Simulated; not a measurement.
# ThB2Ru3: reading a single point

```yaml
crystal:
  lattice:
    - [5.59399, 0.00000, 0.00000]
    - [-2.79699, 4.84454, 0.00000]
    - [0.00000, 0.00000, 3.10665]
  atoms:
    - { symbol: Ru, position: [0.50000, 0.00000, 0.50000] }
    - { symbol: Ru, position: [0.50000, 0.50000, 0.50000] }
    - { symbol: Ru, position: [0.00000, 0.50000, 0.50000] }
    - { symbol: B, position: [0.33330, 0.66670, 0.00000] }
    - { symbol: B, position: [0.66660, 0.33330, 0.00000] }
    - { symbol: Th, position: [0.00000, 0.00000, 0.00000] }
```

Single point with PBE, no spin polarisation. Cutoff 420 eV, PAW datasets, 7×7×11 Γ-centred k mesh, fermi-dirac filling (width 0.1 eV).

(1) What do density and ELF say about some of the short contacts?

(2) What does the stress say?

(3) Are the atoms at rest?

(4) Metal or insulator?

Origin: a database entry at a rescaled volume. Caveats: many states at the Fermi level without spin polarisation, so a magnetic state may lie lower.

## Answers

(1) Ru–B at 2.24 Å: least valence density 0.52 e/Å³ and ELF 0.49 there. Th–Th at 3.11 Å: least valence density 0.23 e/Å³ and ELF 0.10 there. Th–Ru at 3.20 Å: least valence density 0.22 e/Å³ and ELF 0.21 there. Both are smooth PAW fields, read partly inside the augmentation spheres.

(2) The pressure is -5.9 GPa (compression positive), so with the atoms held at these fractions the cell would first shrink.

(3) The forces vanish by the symmetry of the sites.

(4) It is a metal, with about 4.5 states/eV a cell as the mean within 0.25 eV of the Fermi level, mostly Ru d (65 %) and Th d (15 %).

Cost: the run behind this (6 atoms in its input) took 58 s of wall time on one thread (processor not recorded). The program was a development build.
